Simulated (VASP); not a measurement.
Crystal: CaCl2.

```xyz
6
Lattice="6.4052 0.0000 0.0000 0.0000 6.4052 0.0000 0.0000 0.0000 4.1843" Properties=species:S:1:pos:R:3 pbc="T T T"
Ca    0.0000    0.0000    0.0000
Ca    3.2026    3.2026    2.0922
Cl    1.2605    5.1447    2.0922
Cl    1.9421    1.9421    0.0000
Cl    5.1447    1.2605    2.0922
Cl    4.4631    4.4631    0.0000
```

The cell comes from a database or a generator and needn't be the stable form of this composition.

Base run:

```yaml
Program: VASP 6.6.1
Functional: PBE
Potentials_or_basis: VASP PAW PBE potentials, release 64 (Ca_sv, Cl)
Cutoff: 520 eV
k_mesh: 4 × 4 × 7
Occupations: fermi-dirac, width 0.05 eV
Spin: no spin polarisation
```

Its results: band gap on the k mesh 5.36 eV, direct.

Q: The run is repeated on the same cell with these changes: functional from PBE to RPBE. What comes out?

A: Band gap on the k mesh 5.53 eV, direct.

Wall time of the runs with 6 atoms in the input: RPBE band structure, 5.6 min; PBE band structure, 7.9 min. They ran on one MPI rank of Intel Xeon Platinum 8375C (Ice Lake). This isn't a like-for-like benchmark. The hosts were shared with other jobs.
